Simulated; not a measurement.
CuCl2:

```
Cu Cl
1.0
    -2.25486    2.25486    6.85990
     2.25486   -2.25486    6.85990
     2.25486    2.25486   -6.85990
Cu Cl
1 2
Direct
  0.00000 0.00000 0.00000
  0.00000 0.50000 0.50000
  0.50000 0.00000 0.50000
```

Measurements of this composition are mostly on another form, of space group No. 12.

| Item | Value |
| --- | --- |
| Program | unnamed code |
| Task | relaxation of cell and atoms |
| Functional | r2SCAN |
| Potentials or basis | built-in PAW |
| Cutoff | 500 eV (not typed: the program's choice for these potentials) |
| k mesh | 8 × 8 × 8 |
| Occupations | fermi-dirac, width 0.05 eV |
| Spin | no spin polarisation |
| Hubbard terms | Cu d U = 1 eV |

At the start: volume 46.50 Å³/atom.

**Question.** Where does the relaxation end?

**Answer.** It ends after 17 steps and the volume is 25.68 Å³/atom (-44.8 %); space group I4/mmm (No. 139, to 0.05 Å).

The path:
| step | energy change (eV) | largest force (eV/Å) | volume (Å³) |
| --- | --- | --- | --- |
| 1 | 0.0000 | 0.0000 | 139.51 |
| 2 | -0.0007 | 0.0000 | 139.03 |
| 3 | -0.0010 | 0.0000 | 138.47 |
| 4 | -0.0010 | 0.0000 | 138.43 |
| 5 | -0.0018 | 0.0000 | 132.14 |
| 6 | -0.0022 | 0.0000 | 130.57 |
| 7 | -0.0029 | 0.0000 | 126.87 |
| 8 | -0.0047 | 0.0000 | 120.28 |
| 9 | -0.0084 | 0.0000 | 113.45 |
| 10 | -0.0148 | 0.0000 | 106.29 |
| 11 | -0.0247 | 0.0000 | 99.38 |
| 12 | -0.0399 | 0.0000 | 92.41 |
| 13 | -0.0600 | 0.0000 | 85.55 |
| 14 | -0.0777 | 0.0000 | 78.73 |
| 15 | -0.0790 | 0.0000 | 77.56 |
| 16 | -0.0792 | 0.0000 | 77.05 |
| 17 | -0.0771 | 0.0000 | 77.05 |

Final structure:
```
Cu Cl
1.0
    -2.24868    2.24868    3.80927
     2.24868   -2.24868    3.80927
     2.24868    2.24868   -3.80927
Cu Cl
1 2
Direct
  0.00000 0.00000 0.00000
  0.00000 0.50000 0.50000
  0.50000 0.00000 0.50000
```

Caveat: the volume moved by over 15 %; the plane-wave basis is chosen anew once the cell has moved, so the energies of steps on either side of that aren't comparable; an odd number of electrons without spin polarisation forces a metal; a magnetic or distorted state may lie lower; the run has no spin polarisation; U without spin polarisation on a metal has little footing; the PAW data sets come from PBE, with cores solved anew for the run's functional, which leaves a small shift of forces and pressure.

A run of the r2SCAN+U cell relaxation behind this (3 atoms in its input) needed 8.9 min of wall time on 2 threads of AMD EPYC 7R43 (Zen 3), with a peak memory of 1.7 GiB. The command was `dft run input.yaml --threads 2 --pin off --max-ram 5632MiB --backend cpu --events-out ev --progress --plain --runs-dir out`. The host was shared, so the time is rough. The program was a development build.
